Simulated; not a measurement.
# NbRu3 (Pm-3m): further runs

One crystal, NbRu3, is run at these levels: LDA; tasks: single point, equation of state.

All numbers are computed with an electronic-structure code; they aren't measurements. Logs are shortened: lines on timing, memory, paths and dates and some standing lists are left out, and cuts for length are marked.

## Step 1: The crystal as given

It takes space group Pm-3m (No. 221, cubic). Conventional cell: a = 3.885 Å, b = 3.885 Å, c = 3.885 Å, α = 90.00°, β = 90.00°, γ = 90.00°. Ru (site symmetry 4/mmm) has 8 Ru at 2.75 Å and 4 Nb at 2.75 Å as nearest neighbours. Nb (site symmetry m-3m) has 12 Ru at 2.75 Å as nearest neighbours.

The cell comes from a database or a generator and needn't be the stable form of this composition.

## Step 2: Single point, LDA, 13.78 Å³/atom (volume scaled by 0.94)

input.yaml

```yaml
crystal:
  lattice:
    - [3.8058007566, 0.0, 0.0]
    - [0.0, 3.8058007566, 0.0]
    - [0.0, 0.0, 3.8058007566]
  atoms:
    - { symbol: Ru, position: [0.5, 0.0, 0.5] }
    - { symbol: Ru, position: [0.5, 0.5, 0.0] }
    - { symbol: Ru, position: [0.0, 0.5, 0.5] }
    - { symbol: Nb, position: [0.0, 0.0, 0.0] }
hamiltonian:
  xc: lda
  pseudopotentials: { kind: paw }
kpoints:
  mp_grid: { grid: [7, 7, 7] }
scf:
  occupations: { method: fermi_dirac, width: 0.05 }
output:
  forces: true
  stress: true
  eigenvalues: true
```

Potentials or basis: built-in PAW.

Launch:

```
$ dft run input.yaml --threads 2 --pin off --max-ram 5632MiB --backend cpu --events-out ev --progress --plain --runs-dir out
```

Log:

```text
Warning: RAYON_NUM_THREADS=2 ignored (pool sized by the plan → 2); use --threads N
Engine: dft, aarch64-unknown-linux-gnu
Pseudopotentials: kind: paw
Pseudopotential: Ru, paw, valence charge 16, recommended cutoff 420 eV (normal), Ru.paw
Pseudopotential: Nb, paw, valence charge 13, recommended cutoff 420 eV (normal), Nb.paw
Functional definition: SPW92
  exchange = slater_x
  correlation = pw_c
Crystal: 4 atoms, lattice volume = 55.124 Å³
Basis set: ecut = 420 eV, 1045 PW (Γ)
Bands: 37, of which v1, the nominal top of the filled ones, is band 31 counted from 1 (30 counted from 0)
Symmetry: 48 space group operations
Space group: Pm-3m (ITA 221), of the structure as read, at distance tolerance 3.8e-5 Å
k-points: 20 of 343
Non-local potential: Ru, projectors of the file, l = 0: 3, l = 1: 2, l = 2: 2, l = 3: 1
Non-local potential: Nb, projectors of the file, l = 0: 3, l = 1: 2, l = 2: 2, l = 3: 1
PAW form: soft (Blöchl's): semilocal exchange-correlation on the pseudo side does not see the compensation charge
PAW frozen core: Ru, regenerated for the run's functional, and the local potential with it (the file was generated under x = pbe(κ = 0.804, μ = 0.2195149727645171), c = pbe(β = 0.06672455060314922))
PAW frozen core: Nb, regenerated for the run's functional, and the local potential with it (the file was generated under x = pbe(κ = 0.804, μ = 0.2195149727645171), c = pbe(β = 0.06672455060314922))
PAW one-centre angular grid: Ru, 590 points (default); XC on 64 Gauss nodes
PAW one-centre angular grid: Nb, 590 points (default); XC on 64 Gauss nodes
Initial density: superposition of atomic densities (neutral atoms: chi_scale 0, normalization atom), corrected by the library's trained network
Initial wavefunctions: pseudopotential atomic-orbital guess
Functional: x = slater, c = lda
SCF iter   1: F=—  HF=-21718.008303 eV  |F-HF|=—  |Δ(HF+E_count)|=         —  Δρ=1.10e-2  dr2=5.13e-2  ethr=1.77e-3  ⟨swp⟩=5.2  Hψ=2529  notcnv=0
preconditioner: auto → Kerker (q_TF=auto, 2.775 Å⁻¹)  [metal: Δε(μ)=0.050 eV  Ē_g=4.959 eV  σ=0.050 eV  W_gap=0.24  n_scr=18 (ndim 8)  ℏωp=26.9 eV  f_vac=0.000  D(μ)=3.63/eV (n_scr^D=32)]
SCF iter   2: F=—  HF=-21718.003142 eV  |F-HF|=—  |Δ(HF+E_count)|=   5.16e-3  Δρ=5.00e-3  dr2=1.05e-2  ethr=8.42e-5  ⟨swp⟩=1.4  Hψ=917  notcnv=0  defer=3
SCF iter   3: F=—  HF=-21718.001644 eV  |F-HF|=—  |Δ(HF+E_count)|=   1.50e-3  Δρ=7.37e-4  dr2=1.99e-4  ethr=1.72e-5  ⟨swp⟩=2.4  Hψ=1136  notcnv=0  defer=3
SCF iter   4: F=—  HF=-21718.001603 eV  |F-HF|=—  |Δ(HF+E_count)|=   4.02e-5  Δρ=1.22e-4  dr2=1.19e-5  ethr=3.26e-7  ⟨swp⟩=2.1  Hψ=1075  notcnv=0  defer=3
SCF iter   5: F=—  HF=-21718.001602 eV  |F-HF|=—  |Δ(HF+E_count)|=   1.39e-6  Δρ=5.25e-5  dr2=1.86e-6  ethr=1.95e-8  ⟨swp⟩=2.0  Hψ=1075  notcnv=0  defer=3
SCF iter   6: F=-21718.001602 eV  HF=-21718.001602 eV  |F-HF|=8.78e-9  |Δ(HF+E_count)|=   3.63e-7  Δρ=1.05e-5  dr2=3.62e-8  ethr=1.64e-10  ⟨swp⟩=5.2  Hψ=3182  notcnv=0
SCF 1 converged in 6 iterations: F = -21718.001602 eV  dr2 = 3.62e-8
SCF converged after 6 iterations
Free energy (F): -21718.001602 eV
Harris-Foulkes:  -21718.001602 eV  (|F-HF|=8.78e-9)
Internal energy: -21717.969835 eV  (E = F + TS)
E sigma→0 (E₀):  -21717.985719 eV
Entropy (-TS):   -0.031766 eV (-7.942 meV/atom)
Fermi energy:    22.994555 eV
--- Per-component energies (eV) ---
  E_band       = -172.833025
  E_kinetic    = 1950.834932
  E_local      = -4440.649518  (includes V_loc(G=0)·N_el)
  E_nonlocal   = 1170.492829
  E_hartree    = 1434.439232
  E_xc         = -747.510119
  E_vxc        = -935.181588  (∫ρ·V_xc dr)
  E_paw        = -12990.259019  (= ΣΔE_a)
  E_vpaw       = -787.201499  (= ΣTr[D̂ρ^β])
  E_aug_tail   = -0.000710  (compensation charges beyond the density's cutoff)
  E_ewald      = -8097.458210
  E_core_change = 2.140749  (= ΣΔE_core)
  E_smearing   = -0.031766  (= −TS)
  E_closure    = -0.000000  (closes the sum)
  Σ components = -21718.001602   (vs F -21718.001602, Δ=0.00e0)
--- Forces (eV/Å), atoms counted from 1 ---
  atom   1  Ru     0.00000000    -0.00000000    -0.00000000
  atom   2  Ru    -0.00000000    -0.00000000     0.00000000
  atom   3  Ru     0.00000000    -0.00000000    -0.00000000
  atom   4  Nb     0.00000000    -0.00000000    -0.00000000
  max |Σ_I F_I| component: 5.67e-29 eV/Å
--- Stress (GPa, compression-positive) ---
        5.418645      -0.000000       0.000000
        0.000000       5.418645       0.000000
        0.000000       0.000000       5.418645
  P = ⅓ Tr σ = 5.4186 GPa (54.186 kbar)
--- Band table (eV; the first three rows and the last of 20) ---
  k-point 0: bands = ["-49.4544", "-49.2779", "-49.2779", "-31.5222", "-19.8216", "-19.8216", "-19.8216", "-19.3472", "-19.3472", "-19.3472", "-19.1190", "-19.1190", "-19.1190", "-7.6724", "-7.6724", "-7.6724", "15.4602", "16.8190", "16.8190", "16.9592", "17.4290", "17.4290", "17.4290", "20.9975", "20.9975", "20.9975", "23.4492", "23.4492", "24.8944", "25.4573", "25.4573", "25.4573", "26.8646", "26.8646", "27.1843", "27.1843", "27.1843"]
  k-point 1: bands = ["-49.4466", "-49.2856", "-49.2778", "-31.5230", "-19.8013", "-19.8013", "-19.7872", "-19.3541", "-19.3541", "-19.3500", "-19.1543", "-19.1326", "-19.1326", "-7.6951", "-7.6786", "-7.6786", "15.7614", "17.0281", "17.0536", "17.1651", "17.5605", "17.6564", "17.6564", "20.7623", "21.1597", "21.1597", "23.1835", "23.5015", "24.3102", "24.3102", "24.6004", "25.4583", "25.8771", "26.5562", "26.5562", "26.6158", "26.9046"]
  k-point 2: bands = ["-49.4256", "-49.3065", "-49.2776", "-31.5248", "-19.7486", "-19.7486", "-19.6906", "-19.3780", "-19.3780", "-19.3562", "-19.2528", "-19.1619", "-19.1619", "-7.7460", "-7.6924", "-7.6924", "16.5807", "17.5310", "17.6805", "17.7313", "17.9406", "18.3228", "18.3228", "20.1592", "21.5811", "21.5811", "22.5190", "22.5828", "22.5828", "23.5010", "23.8901", "24.0159", "25.3957", "25.3957", "25.4605", "25.9495", "26.1422"]
  k-point 19: bands = ["-49.3413", "-49.3326", "-49.3326", "-31.5188", "-20.0400", "-19.7317", "-19.7317", "-19.7305", "-19.1842", "-19.1842", "-19.1200", "-19.1200", "-19.1191", "-7.7130", "-7.7024", "-7.7024", "17.2664", "17.3684", "17.3684", "17.7134", "20.3484", "20.3484", "20.6026", "20.6753", "20.9734", "20.9734", "21.3886", "21.3886", "23.2823", "23.5092", "23.5092", "24.2202", "24.9504", "25.5709", "25.5709", "26.6207", "26.6207"]
```

Run time: 1.3 s. Hardware: 2 threads of Arm Neoverse V1, shared host; peak memory 0.33 GiB.

What came out:

```
Free energy            : -21718.0016 eV
Pressure               : 5.4 GPa
Band gap on the k mesh : none (metal or under the smearing width)
```

Caveat: the PAW data sets come from PBE, with cores solved anew for the run's functional, which leaves a small shift of forces and pressure.

## Step 3: Single point, LDA, 14.07 Å³/atom (volume scaled by 0.96)

Edit input.yaml of step 2 so:

```diff
@@ -2,5 +2,5 @@
   lattice:
-    - [3.8058007566, 0.0, 0.0]
-    - [0.0, 3.8058007566, 0.0]
-    - [0.0, 0.0, 3.8058007566]
+    - [3.8326030535, 0.0, 0.0]
+    - [0.0, 3.8326030535, 0.0]
+    - [0.0, 0.0, 3.8326030535]
   atoms:
```

Potentials or basis: built-in PAW.

Launch:

```
$ dft run input.yaml --threads 2 --pin off --max-ram 5632MiB --backend cpu --events-out ev --progress --plain --runs-dir out
```

It took 1.3 s on 2 threads of Arm Neoverse V1, shared host; peak memory 0.33 GiB.

It converged, with:

```
Free energy            : -21718.0162 eV
Pressure               : -1.3 GPa
Band gap on the k mesh : none (metal or under the smearing width)
```

Caveat: the PAW data sets come from PBE, with cores solved anew for the run's functional, which leaves a small shift of forces and pressure.

## Step 4: Single point, LDA, 14.37 Å³/atom (volume scaled by 0.98)

Edit input.yaml of step 3 so:

```diff
@@ -2,5 +2,5 @@
   lattice:
-    - [3.8326030535, 0.0, 0.0]
-    - [0.0, 3.8326030535, 0.0]
-    - [0.0, 0.0, 3.8326030535]
+    - [3.8590356339, 0.0, 0.0]
+    - [0.0, 3.8590356339, 0.0]
+    - [0.0, 0.0, 3.8590356339]
   atoms:
```

Launch:

```
$ dft run input.yaml --threads 2 --pin off --max-ram 5632MiB --backend cpu --events-out ev --progress --plain --runs-dir out
```

Run time: 1.3 s. Hardware: 2 threads of Arm Neoverse V1, shared host; peak memory 0.33 GiB.

Results (log left out):

```
Free energy            : -21717.9842 eV
Pressure               : -7.3 GPa
Band gap on the k mesh : none (metal or under the smearing width)
```

Caveat: the PAW data sets come from PBE, with cores solved anew for the run's functional, which leaves a small shift of forces and pressure.

## Step 5: Single point, LDA, 14.66 Å³/atom

Edit input.yaml of step 4 so:

```diff
@@ -2,5 +2,5 @@
   lattice:
-    - [3.8590356339, 0.0, 0.0]
-    - [0.0, 3.8590356339, 0.0]
-    - [0.0, 0.0, 3.8590356339]
+    - [3.88511099, 0.0, 0.0]
+    - [0.0, 3.88511099, 0.0]
+    - [0.0, 0.0, 3.88511099]
   atoms:
```

Launch:

```
$ dft run input.yaml --threads 2 --pin off --max-ram 5632MiB --backend cpu --events-out ev --progress --plain --runs-dir out
```

Wall time 1.3 s (2 threads of Arm Neoverse V1, shared host); peak memory 0.33 GiB.

Results (log left out):

```
Free energy            : -21717.9108 eV
Pressure               : -12.7 GPa
Band gap on the k mesh : none (metal or under the smearing width)
```

Caveat: the PAW data sets come from PBE, with cores solved anew for the run's functional, which leaves a small shift of forces and pressure.

## Step 6: Single point, LDA, 14.95 Å³/atom (volume scaled by 1.02)

Edit input.yaml of step 5 so:

```diff
@@ -2,5 +2,5 @@
   lattice:
-    - [3.88511099, 0.0, 0.0]
-    - [0.0, 3.88511099, 0.0]
-    - [0.0, 0.0, 3.88511099]
+    - [3.9108409517, 0.0, 0.0]
+    - [0.0, 3.9108409517, 0.0]
+    - [0.0, 0.0, 3.9108409517]
   atoms:
@@ -21 +21,5 @@
   eigenvalues: true
+  write_density: true
+  write_potential: true
+  elf: true
+  volumetric_format: npy
```

Potentials or basis: built-in PAW.

Launch:

```
$ dft run input.yaml --threads 2 --pin off --max-ram 5632MiB --backend cpu --events-out ev --progress --plain --runs-dir out
```

It took 1.8 s on 2 threads of Arm Neoverse V1, shared host; peak memory 0.34 GiB.

It converged, with:

```
Free energy            : -21717.8004 eV
Pressure               : -17.4 GPa
Band gap on the k mesh : none (metal or under the smearing width)
```

Caveat: the PAW data sets come from PBE, with cores solved anew for the run's functional, which leaves a small shift of forces and pressure.

## Step 7: Single point, LDA, 15.25 Å³/atom (volume scaled by 1.04)

Edit input.yaml of step 6 so:

```diff
@@ -2,5 +2,5 @@
   lattice:
-    - [3.9108409517, 0.0, 0.0]
-    - [0.0, 3.9108409517, 0.0]
-    - [0.0, 0.0, 3.9108409517]
+    - [3.9362367344, 0.0, 0.0]
+    - [0.0, 3.9362367344, 0.0]
+    - [0.0, 0.0, 3.9362367344]
   atoms:
@@ -21,5 +21 @@
   eigenvalues: true
-  write_density: true
-  write_potential: true
-  elf: true
-  volumetric_format: npy
```

Launch:

```
$ dft run input.yaml --threads 2 --pin off --max-ram 5632MiB --backend cpu --events-out ev --progress --plain --runs-dir out
```

Wall time 1.3 s (2 threads of Arm Neoverse V1, shared host); peak memory 0.34 GiB.

The run converged. Its results:

| Property | Result |
| --- | --- |
| Free energy | -21717.6570 eV |
| Pressure | -21.7 GPa |
| Band gap on the k mesh | none (metal or under the smearing width) |

Caveat: the PAW data sets come from PBE, with cores solved anew for the run's functional, which leaves a small shift of forces and pressure.

## Step 8: Single point, LDA, 15.54 Å³/atom (volume scaled by 1.06)

Edit input.yaml of step 7 so:

```diff
@@ -2,5 +2,5 @@
   lattice:
-    - [3.9362367344, 0.0, 0.0]
-    - [0.0, 3.9362367344, 0.0]
-    - [0.0, 0.0, 3.9362367344]
+    - [3.9613089819, 0.0, 0.0]
+    - [0.0, 3.9613089819, 0.0]
+    - [0.0, 0.0, 3.9613089819]
   atoms:
```

Launch:

```
$ dft run input.yaml --threads 2 --pin off --max-ram 5632MiB --backend cpu --events-out ev --progress --plain --runs-dir out
```

It took 1.4 s on 2 threads of Arm Neoverse V1, shared host; peak memory 0.34 GiB.

It converged, with:

* Free energy: -21717.4845 eV
* Pressure: -25.4 GPa
* Band gap on the k mesh: none (metal or under the smearing width)

Caveat: the PAW data sets come from PBE, with cores solved anew for the run's functional, which leaves a small shift of forces and pressure.

## Step 9: Equation of state, LDA

Potentials or basis: built-in PAW.

No new run: the results of the series are fitted here.

What came out:

| Item | Value |
| --- | --- |
| Equilibrium volume | 14.01 Å³/atom |
| Bulk modulus | 311 GPa |
| Pressure derivative of the bulk modulus | 4.6 |

Energy against volume, from the lowest point:
| volume (Å³/atom) | energy (meV/atom) |
| --- | --- |
| 13.781 | 3.65 |
| 14.074 | 0.00 |
| 14.367 | 7.99 |
| 14.661 | 26.35 |
| 14.954 | 53.95 |
| 15.247 | 89.79 |
| 15.540 | 132.93 |
